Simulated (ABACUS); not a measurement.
# NbH2: equation of state with PBE

The system is NbH2.

```
Nb H
1.0
     0.00000    2.28150    2.28150
     2.28150    0.00000    2.28150
     2.28150    2.28150    0.00000
Nb H
1 2
Direct
  0.00000 0.00000 0.00000
  0.75000 0.75000 0.75000
  0.25000 0.25000 0.25000
```

| Property | Result |
| --- | --- |
| Program | ABACUS 3.10.1 |
| Task | equation of state |
| Functional | PBE |
| Potentials or basis | PseudoDojo NC SR 0.4.1 PBE standard |
| Cutoff | 1361 eV |
| Density cutoff | 5442 eV |
| Basis | DZP LCAO (the cutoffs set its grid) |
| k mesh | 10 × 10 × 10 |
| Occupations | fermi-dirac, width 0.05 eV |
| Spin | no spin polarisation |
| Orbital files | Nb Nb_confined-atom_7au_3s2p2d1f.orb, H H_confined-atom_6au_2s1p.orb |
| Radial cutoff of the potentials (pseudo_rcut) | 10 bohr |
| SCF threshold on the density | 1e-07 |
| Max SCF steps | 100 |
| Eigensolver | genelpa |
| Mixing | broyden |
| Mixing share | 0.7 |
| Symmetry key | 1 |
| Bands | 12 |

- Equilibrium volume: 7.93 Å³/atom
- Bulk modulus: 176 GPa
- Pressure derivative of the bulk modulus: 4.2

Energy against volume, from the lowest point:
```csv
volume (Å³/atom),energy (meV/atom)
7.442,18.48
7.600,8.15
7.759,2.11
7.917,0.00
8.076,1.39
8.234,5.91
8.392,13.33
```

All runs of the series together: 23 s on 4 threads of Intel(R) Xeon(R) 6975P-C (Granite Rapids) (shared host).

Caveat: the atomic orbitals were generated for these runs and aren't a published set; the basis of atomic orbitals isn't converged, which shifts pressures, moduli and gaps.
